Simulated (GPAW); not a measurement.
**MgSi in GPAW: the effect of strain uniaxial x**

Crystal: MgSi.

```
Si Mg
1.0
     2.73389    0.00000    0.00000
     0.00000    2.90839    0.00000
     0.00000    0.00000    4.10343
Si Mg
1 1
Direct
  0.50000 0.50000 0.50000
  0.00000 0.00000 0.00000
```

The cell comes from a database or a generator and needn't be the stable form of this composition.

Alike in all runs:

| Property | Result |
| --- | --- |
| Program | GPAW 26.7.0 |
| Task | single point |
| Functional | PBE |
| Potentials or basis | GPAW PAW data sets (gpaw-data 1.2.1) |
| Cutoff | 800 eV |
| Basis | pw |
| k mesh | 9 × 9 × 7 |
| Occupations | fermi-dirac, width 0.05 eV |
| Spin | no spin polarisation |
| Maxiter | 150 |

```csv
strain uniaxial x,pressure (GPa)
-0.06,4.3
-0.04,2.7
-0.02,1.3
-0.01,?
0,0.0
0.01,-0.6
0.02,-1.1
0.04,-2.1
0.06,-2.9
```

Q: What does the run with strain uniaxial x -0.01 give?

A: Pressure 0.7 GPa.

Worked out: A parabola through the other rows of the pressure, of slope -63.9 GPa per unit of strain uniaxial x there, gives 0.6 GPa, against the run's 0.7.

Caveats: the density grid can change from cell to cell, which puts small steps into energies and stress.

Run times: 9 timed runs behind this (PBE single point; inputs of 2 atoms) needed 21 to 40 s of wall time each (median 34 s), on one thread of Arm Neoverse V1. The hosts were shared, so the times are rough.
